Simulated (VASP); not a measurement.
Crystal: BPO4.

```xyz
6
Lattice="-2.1660 2.1660 3.3200 2.1660 -2.1660 3.3200 2.1660 2.1660 -3.3200" Properties=species:S:1:pos:R:3 pbc="T T T"
P     0.0000    0.0000    0.0000
O     3.2057    0.5978   -0.8698
O     1.5682    1.0397    4.1898
O    -1.0397    1.5682    2.4502
O     0.5978    1.1263    0.8698
B     0.0000    2.1660    1.6600
```

```yaml
Program: VASP 6.6.1
Task: relaxation of cell and atoms
Functional: vdW-DF-cx
Potentials_or_basis: VASP PAW PBE potentials, release 64 (P, O, B)
Cutoff: 600 eV
k_mesh: 9 × 9 × 9
Occupations: fermi-dirac, width 0.05 eV
Spin: no spin polarisation
```

At the start: pressure 5.2 GPa; volume 10.38 Å³/atom.

Question: Where does the relaxation end?

Answer: Over 23 steps the energy falls by 17.2 meV/atom and the volume is 10.46 Å³/atom (+0.7 %); space group I-4 (No. 82, to 0.05 Å).

Step by step:
| step | energy change (eV) | largest force (eV/Å) | pressure (GPa) | volume (Å³) |
| --- | --- | --- | --- | --- |
| 1 | 0.0000 | 1.4964 | 5.22 | 62.30 |
| 2 | 0.1870 | 2.7934 | -2.46 | 65.40 |
| 3 | -0.0903 | 0.3543 | 1.65 | 63.37 |
| 4 | -0.0904 | 0.3383 | 1.73 | 63.35 |
| 5 | -0.0873 | 0.3568 | -3.37 | 64.43 |
| 6 | -0.0968 | 0.1315 | -0.67 | 63.83 |
| 7 | -0.0998 | 0.0680 | -0.44 | 63.67 |
| 8 | -0.1011 | 0.0501 | -0.18 | 63.44 |
| 9 | -0.1011 | 0.0418 | -0.18 | 63.47 |
| 10 | -0.1015 | 0.0437 | -0.03 | 63.34 |
| 11 | -0.1018 | 0.0575 | 0.09 | 63.23 |
| 12 | -0.1020 | 0.0979 | 0.33 | 63.00 |
| 13 | -0.1021 | 0.0906 | 0.31 | 62.97 |
| 14 | -0.1024 | 0.0669 | 0.34 | 62.90 |
| 15 | -0.1027 | 0.0268 | 0.30 | 62.75 |
| 16 | -0.1028 | 0.0236 | 0.32 | 62.68 |
| 17 | -0.1028 | 0.0137 | 0.15 | 62.71 |
| 18 | -0.1029 | 0.0166 | -0.02 | 62.75 |
| 19 | -0.1029 | 0.0116 | -0.03 | 62.75 |
| 20 | -0.1029 | 0.0167 | -0.04 | 62.76 |
| 21 | -0.1029 | 0.0244 | -0.03 | 62.77 |
| 22 | -0.1030 | 0.0163 | -0.02 | 62.77 |
| 23 | -0.1030 | 0.0044 | -0.02 | 62.77 |

Final structure:
```yaml
crystal:
  lattice:
    - [-2.16614, 2.16614, 3.34420]
    - [2.16614, -2.16614, 3.34420]
    - [2.16614, 2.16614, -3.34420]
  atoms:
    - { symbol: P, position: [0.00000, 0.00000, 0.00000] }
    - { symbol: O, position: [0.01877, 0.61412, 0.88648] }
    - { symbol: O, position: [0.86770, 0.98123, 0.59535] }
    - { symbol: O, position: [0.72764, 0.13230, 0.11352] }
    - { symbol: O, position: [0.38588, 0.27236, 0.40465] }
    - { symbol: B, position: [0.75000, 0.25000, 0.50000] }
```

Caveat: the PAW data sets were made with another functional, which shifts forces and pressure a little.

Timing: the vdW-DF-cx cell relaxation behind this (6 atoms in its input) took 42 min (wall time) on one MPI rank of AMD EPYC 7R13 (Zen 3). Command: `mpirun -np 1 vasp_std > vasp.out`. The host was shared with other jobs, which can slow a run.
